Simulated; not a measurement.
# Ni3Sn: how settings move the results

The task here is to estimate one member of a computed series from the others.

Computed with an electronic-structure code (DFT PBE, scalar-relativistic, plane waves, PAW, unless a step's input says otherwise).

4 further runs of the same task are left out: 3 for a known fault of the program, 1 set aside as unsound or not needed. Runs told in other sessions of the task aren't counted.

## The structure to begin with

It takes space group Pmmn (No. 59, orthorhombic). The conventional cell has a = 4.225 Å, b = 5.278 Å, c = 4.497 Å, α = 90.00°, β = 90.00°, γ = 90.00°. Around Ni (site symmetry m) lie 8 Ni at 2.51 to 2.72 Å and 4 Sn at 2.60 to 2.61 Å. Ni (site symmetry mm2) has 8 Ni at 2.51 to 2.72 Å and 4 Sn at 2.64 to 2.68 Å in its first shell of neighbours. Around Sn (site symmetry mm2) lie 12 Ni at 2.60 to 2.68 Å.

As a file:

```
CELL_PARAMETERS angstrom
4.22470 0.00000 0.00000
0.00000 5.27822 0.00000
0.00000 0.00000 4.49737
ATOMIC_POSITIONS crystal
Ni 0.50000 0.74815 0.83105
Ni 0.50000 0.25185 0.83105
Ni 0.00000 0.75185 0.16895
Ni 0.00000 0.24815 0.16895
Ni 0.00000 0.50000 0.69570
Ni 0.50000 0.00000 0.30430
Sn 0.50000 0.50000 0.32969
Sn 0.00000 0.00000 0.67031
```

Source of the structure: the Materials Project (structure only). It is taken as it stands there.

## The base input

File input.yaml:

```yaml
crystal:
  lattice:
    - [4.22470335, 0.0, 0.0]
    - [0.0, 5.27822197, 0.0]
    - [0.0, 0.0, 4.4973683]
  atoms:
    - { symbol: Ni, position: [0.5, 0.74814595, 0.83104506] }
    - { symbol: Ni, position: [0.5, 0.25185405, 0.83104506] }
    - { symbol: Ni, position: [0.0, 0.75185405, 0.16895494] }
    - { symbol: Ni, position: [0.0, 0.24814595, 0.16895494] }
    - { symbol: Ni, position: [0.0, 0.5, 0.69570259] }
    - { symbol: Ni, position: [0.5, 0.0, 0.30429741] }
    - { symbol: Sn, position: [0.5, 0.5, 0.32969023] }
    - { symbol: Sn, position: [0.0, 0.0, 0.67030977] }
basis:
  ecutwfc: 420
kpoints:
  mp_grid: { grid: [8, 8, 8] }
hamiltonian:
  xc: pbe
scf:
  occupations: { method: gaussian, width: 0.1 }
output:
  forces: true
  stress: true
  eigenvalues: true
  populations: true
  write_density: true
  write_potential: true
  elf: true
  volumetric_format: npy
```

Its results, from an earlier run: -5886.0005 eV/atom at zero smearing, pressure 6.73 GPa, largest force 0.035 eV/Å, no gap on the mesh, in 7 SCF cycles and 69 s.

The first run:

File input.yaml:

```yaml
crystal:
  lattice:
    - [4.22470335, 0.0, 0.0]
    - [0.0, 5.27822197, 0.0]
    - [0.0, 0.0, 4.4973683]
  atoms:
    - { symbol: Ni, position: [0.5, 0.74814595, 0.83104506] }
    - { symbol: Ni, position: [0.5, 0.25185405, 0.83104506] }
    - { symbol: Ni, position: [0.0, 0.75185405, 0.16895494] }
    - { symbol: Ni, position: [0.0, 0.24814595, 0.16895494] }
    - { symbol: Ni, position: [0.0, 0.5, 0.69570259] }
    - { symbol: Ni, position: [0.5, 0.0, 0.30429741] }
    - { symbol: Sn, position: [0.5, 0.5, 0.32969023] }
    - { symbol: Sn, position: [0.0, 0.0, 0.67030977] }
basis:
  ecutwfc: 150
kpoints:
  mp_grid: { grid: [8, 8, 8] }
hamiltonian:
  xc: pbe
scf:
  occupations: { method: gaussian, width: 0.1 }
output:
  forces: true
  stress: true
  eigenvalues: true
```

Launch:

```sh
$ dft run input.yaml --threads 2 --pin off --max-ram 5120MiB --backend cpu --events-out ev --progress --plain --runs-dir out
```

Steps of the session up to this table: Plane-wave cutoff: 150 eV; Plane-wave cutoff set to 200 eV; Plane-wave cutoff: 250 eV; Plane-wave cutoff set to 300 eV; Plane-wave cutoff set to 350 eV; Plane-wave cutoff: 380 eV; Plane-wave cutoff set to 460 eV; Plane-wave cutoff: 520 eV; Plane-wave cutoff: 600 eV; Plane-wave cutoff: 700 eV; Plane-wave cutoff: 850 eV.

One table of the session follows, with a row left open; its other results are not shown here.

It belongs to the step «The sweep of the plane-wave cutoff side by side». 

```
cutoff (eV)  ΔE (meV/atom)  pressure (GPa)  largest change of a force component (eV/Å)
        150          77320          104.24                                       4.497
        200          12642           -7.90                                       1.092
        250           1966           12.24                                       0.101
        300            219            8.22                                       0.099
        350           16.6            6.93                                       0.006
        380           4.93            6.78                                       0.003
        420           2.94            6.73                                       0.001
        460           1.65            6.70                                       0.000
        520              ?               ?                                           ?
        600           0.42            6.67                                       0.000
        700           0.11            6.66                                       0.000
        850           0.00            6.66                                       0.000
```

Q: Estimate the row for cutoff (eV) = 520 from the others.

Worked estimate for «ΔE (meV/atom)». A straight line through the neighbours (460, 1.65) and (600, 0.42) gives 1.65 + (0.42 − 1.65) × (520 − 460) / (600 − 460) = 1.12; a parabola fitted to 4 rows on both sides gives 1.00.

As computed: ΔE (meV/atom): 0.66; pressure (GPa): 6.67; largest change of a force component (eV/Å): 0.000. In «ΔE (meV/atom)» the line misses by +0.46 and the parabola by +0.34.

Caveats from the session: The settings are coarse, so take the values as rough. Spin polarisation is off in the runs that give these values; a magnetic solution could lie lower. Warnings in the runs' records: cutoff below recommended.

Run times: 12 of the runs behind this (PBE single point; inputs of 8 atoms) took 23 s to 1.9 min of wall time each (median 43 s), on 2 threads of Intel Xeon at 2.5 GHz (Skylake/Cascade Lake) or Intel Xeon at 2.7 GHz. The hosts were shared with other jobs. The program was a development build.
